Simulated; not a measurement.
LiPb, DFT, r2SCAN, PAW with the program's default frozen-core files, scalar-relativistic, run on 1 thread of Arm Neoverse V2 on a shared host.

Structure from Materials Project entry mp-2314 (possibly hypothetical), not relaxed further. The listed cell was then made from it by scaling, straining or moving an atom.

Command: `dft run input.yaml --threads 1 --pin off --max-ram 2048MiB --backend cpu --events-out ev --progress --plain --runs-dir out`

```yaml
crystal:
  lattice:
    - [3.4664823062, 0.0, 0.0]
    - [0.0, 3.4664823062, 0.0]
    - [0.0, 0.0, 3.4664823062]
  atoms:
    - { symbol: Li, position: [0.0, 0.0, 0.0] }
    - { symbol: Pb, position: [0.5, 0.5, 0.5] }
kpoints:
  mp_grid: { grid: [12, 12, 12] }
scf:
  occupations: { method: fermi_dirac, width: 0.05 }
hamiltonian:
  xc: r2scan
  pseudopotentials: { kind: paw }
output:
  forces: true
  stress: true
  eigenvalues: true
  efg: { contact_densities: true }
  write_density: true
  write_potential: true
  elf: true
  volumetric_format: npy
```

Problem. How large is the problem that the program sets up?

Solution. 84 irreducible k-points, 1021 plane waves at Γ, 13 bands.

Problem. About how long does it take, and how much memory does it use?

Solution. 9.5 s of wall time for 6 SCF iterations, with a peak of 0.45 GiB. Times on shared machines scatter by tens of per cent.

Problem. And the same cell and mesh by all-electron LAPW, asked for forces, stress, eigenvalues, on the same hardware?

Solution. 16 s, peak memory 0.46 GiB.

Problem. And the same cell and mesh by all-electron PAW (datasets made for this crystal), asked for forces, stress, eigenvalues, efg, on the same hardware?

Solution. 12 s, peak memory 0.51 GiB.
